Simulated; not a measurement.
The system is SrMn2P2.

```xyz
5
Lattice="3.8517 0.0000 0.0000 -1.9259 3.3357 0.0000 0.0000 0.0000 7.1257" Properties=species:S:1:pos:R:3 pbc="T T T"
Sr    0.0000    0.0000    0.0000
Mn    0.0000    2.2238    4.3626
Mn    1.9259    1.1119    2.7632
P     0.0000    2.2238    2.0954
P     1.9259    1.1119    5.0304
```

The cell is a database's computed one.

| Quantity | Value |
| --- | --- |
| Program | unnamed code |
| Task | relaxation of cell and atoms |
| Functional | rPW86-PBE |
| Potentials or basis | built-in PAW |
| Cutoff | 420 eV (not typed: the program's choice for these potentials) |
| k mesh | 8 × 8 × 4 |
| Occupations | fermi-dirac, width 0.05 eV |
| Spin | collinear spin, ferromagnetic start |
| Starting moments | [0.0, 4.0, 4.0, 0.0, 0.0] μB |

At the start: volume 18.31 Å³/atom.

Task: How do energy, volume and symmetry change on relaxing?

Result: It ends after 5 steps and the volume is 18.96 Å³/atom (+3.5 %); space group P-3m1 (No. 164, to 0.05 Å); moment 4.32 μB per cell.

Step by step:
```tsv
step	energy change (eV)	largest force (eV/Å)	volume (Å³)
1	0.0000	0.1062	91.55
2	-0.0171	0.2406	94.30
3	-0.0267	0.0561	94.63
4	-0.0271	0.0017	94.80
5	-0.0277	0.0016	94.80
```

Final structure:
```cif
data_structure
_symmetry_space_group_name_H-M 'P 1'
_symmetry_Int_Tables_number 1
_cell_length_a 3.9031
_cell_length_b 3.9031
_cell_length_c 7.1853
_cell_angle_alpha 90.000
_cell_angle_beta 90.000
_cell_angle_gamma 120.000
_cell_volume 94.80
loop_
_atom_site_label
_atom_site_type_symbol
_atom_site_fract_x
_atom_site_fract_y
_atom_site_fract_z
_atom_site_occupancy
Sr1 Sr 0.00000 0.00000 0.00000 1
Mn1 Mn 0.33333 0.66667 0.61156 1
Mn2 Mn 0.66667 0.33333 0.38844 1
P1 P 0.33333 0.66667 0.29353 1
P2 P 0.66667 0.33333 0.70647 1
```

Caveat: the plane-wave basis is chosen anew once the cell has moved, so the energies of steps on either side of that aren't comparable; only a ferromagnetic start was run, and an antiferromagnetic order may lie lower in energy; the PAW data sets come from PBE, with cores solved anew for the run's functional, which leaves a small shift of forces and pressure.

Time and hardware: the rPW86-PBE cell relaxation behind this (5 atoms in its input) needed 38 s of wall time on 2 threads of Arm Neoverse V2, with a peak memory of 0.5 GiB. Command: `dft run input.yaml --threads 2 --pin off --max-ram 5120MiB --backend cpu --events-out ev --progress --plain --runs-dir out`. The host was shared, so the time is rough. The program was a development build.
